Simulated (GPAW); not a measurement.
# TiSi2 (Fddd) in GPAW: settings compared, part 2 of 2

GPAW 26.7.0.

## (3) Relaxation of cell and atoms, revPBE

The input, run.py:

```python
from ase import Atoms
from ase.filters import FrechetCellFilter
from ase.io import write
from ase.optimize import BFGS
from gpaw import GPAW, PW

atoms = Atoms(['Ti', 'Ti', 'Si', 'Si', 'Si', 'Si'],
              cell=[[0.0, 4.1175163063, 4.2628978354],
                    [2.3895119538, 0.0, 4.2628978354],
                    [2.3895119538, 4.1175163063, 0.0]],
              scaled_positions=[[0.75, 0.75, 0.75],
                                [0.5, 0.5, 0.5],
                                [0.41256561, 0.08743439, 0.41256561],
                                [0.08743439, 0.41256561, 0.08743439],
                                [0.16256561, 0.83743439, 0.16256561],
                                [0.83743439, 0.16256561, 0.83743439]],
              pbc=True)

calc = GPAW(mode=PW(600),
            xc='revPBE',
            kpts={'size': (5, 5, 5), 'gamma': True},
            occupations={'name': 'fermi-dirac', 'width': 0.05},
            nbands=38,
            convergence={'density': 1e-05, 'forces': 0.0001},
            maxiter=150,
            txt='gpaw.txt')
atoms.calc = calc
opt = BFGS(FrechetCellFilter(atoms), trajectory='relax.traj', logfile='-')
done = opt.run(fmax=0.02, steps=60)
calc.write('gs.gpw')
write('result.traj', atoms)
print('Converged:', done)
print('Cell:', atoms.cell.cellpar().round(4))
print('Volume:', round(atoms.get_volume(), 4))
print(atoms.get_scaled_positions().round(5))
```

Potentials or basis: the program's PAW data sets (release 1.2.1) made for this functional, pw.

Run with:

```sh
OMP_NUM_THREADS=1 python run.py
```

gpaw.txt:

```text
__  _  _
 | _ |_)|_||  |
 |__||  | ||/\| - 26.7.0

Input parameters:
  mode=PW(ecut=600.0),
  convergence={'density': 1e-05, 'forces': 0.0001},
  kpts=MonkhorstPack(size=(5, 5, 5), gamma=True),
  maxiter=150,
  nbands=38,
  occupations=Occupations(name='fermi-dirac', width=0.05),
  xc=XC(name='revPBE')

Diagonalizing LCAO Hamiltonian
Converting LCAO to pw mode

                Ti

              Si

            Ti
           Si
[... 4 lines left out ...]
Atoms  # Å, Bohr magnetons
|   | symbol |        x |        y |        z |    initial magnetic moments |
|---|--------|----------|----------|----------|-----------------------------|
| 0 |     Ti | 3.584268 | 6.176274 | 6.394347 | ( 0.0000,  0.0000,  0.0000) |
| 1 |     Ti | 2.389512 | 4.117516 | 4.262898 | ( 0.0000,  0.0000,  0.0000) |
| 2 |     Si | 1.194756 | 3.397491 | 2.131449 | ( 0.0000,  0.0000,  0.0000) |
| 3 |     Si | 1.194756 | 0.720025 | 2.131449 | ( 0.0000,  0.0000,  0.0000) |
| 4 |     Si | 2.389512 | 1.338733 | 4.262898 | ( 0.0000,  0.0000,  0.0000) |
| 5 |     Si | 2.389512 | 6.896300 | 4.262898 | ( 0.0000,  0.0000,  0.0000) |

Unit cell  # Å
| periodic |        x |        y |        z |  lengths |    angles |
|----------|----------|----------|----------|----------|-----------|
|      yes | 0.000000 | 4.117516 | 4.262898 | 5.926739 | 75.793109 |
[... 1479 lines left out ...]
| 4 |     Si | 2.408614 | 1.336172 | 4.323127 | ( 0.0000,  0.0000,  0.0000) |
| 5 |     Si | 2.408614 | 6.960578 | 4.323127 | ( 0.0000,  0.0000,  0.0000) |

Unit cell  # Å
| periodic |        x |         y |         z |  lengths |    angles |
|----------|----------|-----------|-----------|----------|-----------|
|      yes | 0.000000 |  4.148375 |  4.323127 | 5.991531 | 75.854653 |
|      yes | 2.408614 | -0.000000 |  4.323127 | 4.948823 | 53.218561 |
|      yes | 2.408614 |  4.148375 | -0.000000 | 4.796920 | 50.926786 |

Number of symmetries: 4
Symmetry operations  # r_c * U_cc + t_c -> r_c
|   | kind |            matrix            |
|---|------|------------------------------|
| 0 |  E   |  1, 0, 0,  0, 1, 0,  0, 0, 1 |
| 1 |  C2  |  0, 1,-1,  1, 0,-1,  0, 0,-1 |
| 2 |  C2  |  0,-1, 1,  0,-1, 0,  1,-1, 0 |
| 3 |  C2  | -1, 0, 0, -1, 0, 1, -1, 1, 0 |
[... 381 lines left out ...]
SCF iterations
|iter     | |      energy | eigst |  dens |force |
|---------|-|-------------|-------|-------|------|
|iter:   1| |  -36.374306 | -4.10 |       |      |
|iter:   2| |  -36.374272 | -6.37 | -3.22 |      |
|iter:   3| |  -36.374203c| -5.99 | -3.29 |      |
|iter:   4| |  -36.374198c| -6.86 | -3.69 |      |
|iter:   5| |  -36.374194c| -7.36 | -4.03 |      |
|iter:   6| |  -36.374195c| -7.63c| -4.56 |      |
|iter:   7| |  -36.374195c| -7.77c| -5.11c|      |
|iter:   8| |  -36.374195c| -8.20c| -4.94 |      |
|iter:   9| |  -36.374195c| -8.85c| -5.57c|-3.93 |
|iter:  10| |  -36.374195c| -9.46c| -6.29c|-4.90c|

Converged in 10 steps
Energy contributions relative to reference atoms: (reference = -78010.240432)

Energy contributions:
  Kinetic:          33.364247
  Coulomb:         -27.174602
  Zero:             -0.062503
  External:          0.000000
  Xc:              -42.490812
  Entropy:          -0.021049
  Spinorbit:         0.000000
  ----------------------------
  Free energy:     -36.384719
  Extrapolated:    -36.374195
[... 28 lines left out ...]
No gap
No difference between direct/indirect transitions

Stress tensor  # eV/Ang^3
|        x |         y |         z |
|----------|-----------|-----------|
| 0.000863 |  0.000000 |  0.000000 |
| 0.000000 | -0.000181 |  0.000000 |
| 0.000000 |  0.000000 | -0.000154 |

Forces  # eV/Ang
|        x |        y |        z |
|----------|----------|----------|
| -0.00000 | -0.00000 | -0.00000 |  # Ti   0
|  0.00000 |  0.00000 |  0.00000 |  # Ti   1
|  0.00000 |  0.00451 | -0.00000 |  # Si   2
|  0.00000 | -0.00451 | -0.00000 |  # Si   3
|  0.00000 |  0.00451 |  0.00000 |  # Si   4
| -0.00000 | -0.00451 |  0.00000 |  # Si   5

# Writing to gs.gpw (mode='')
```

It took 13 min on 1 thread of Arm Neoverse V1, shared host; peak memory 0.38 GiB.

What came out:

```yaml
Free_energy: -36.3847 eV
Relaxed_volume: 14.39 Å³/atom
Relaxed_cell: a = 5.991 Å, b = 4.948 Å, c = 4.797 Å, α = 75.86°, β = 53.21°, γ = 50.93°
Space_group_after_relaxing_to_0.05_Å: Fddd (No. 70)
Energy_gained_by_relaxing: 7.1 meV/atom
Ionic_steps: 8
Pressure_after_relaxing: 0.0 GPa
Largest_force_after_relaxing: 0.005 eV/Å
Band_gap_on_the_k_mesh: none (metal or under the smearing width)
```

Forces on the atoms (eV/Å):
```
Ti   0.000  0.000  0.000
Ti   0.000  0.000  0.000
Si   0.000  0.005  0.000
Si   0.000 -0.005  0.000
Si   0.000  0.005  0.000
Si   0.000 -0.005  0.000
```

Stress tensor (GPa, compression positive):
```
-0.14  0.00  0.00
 0.00  0.03  0.00
 0.00  0.00  0.02
```

The path:
| step | energy change (eV) | largest force (eV/Å) | pressure (GPa) | volume (Å³) |
| --- | --- | --- | --- | --- |
| 1 | 0.0000 | 0.0457 | 4.39 | 83.88 |
| 2 | -0.0072 | 0.0438 | 3.94 | 84.11 |
| 3 | -0.0415 | 0.0278 | 0.12 | 86.23 |
| 4 | -0.0418 | 0.0250 | -0.02 | 86.32 |
| 5 | -0.0420 | 0.0203 | -0.10 | 86.37 |
| 6 | -0.0424 | 0.0084 | -0.16 | 86.41 |
| 7 | -0.0425 | 0.0014 | -0.11 | 86.39 |
| 8 | -0.0425 | 0.0045 | -0.03 | 86.35 |

Final structure:
```
Ti Si
1.0
     0.00000    4.14838    4.32218
     2.40788    0.00000    4.32218
     2.40788    4.14838    0.00000
Ti Si
2 4
Direct
  0.75000 0.75000 0.75000
  0.50000 0.50000 0.50000
  0.41099 0.08901 0.41099
  0.08901 0.41099 0.08901
  0.16099 0.83901 0.16099
  0.83901 0.16099 0.83901
```

Levels at points of the mesh, in eV from the Fermi level:
| k point | band 18 | band 19 | band 20 | band 21 | band 22 | band 23 |
| --- | --- | --- | --- | --- | --- | --- |
| (0.00, 0.00, 0.00) | -2.01 | -1.71 | -1.21 | -0.83 | 2.08 | 3.10 |

Caveat: the real-space grid changes only in steps as the cell moves.
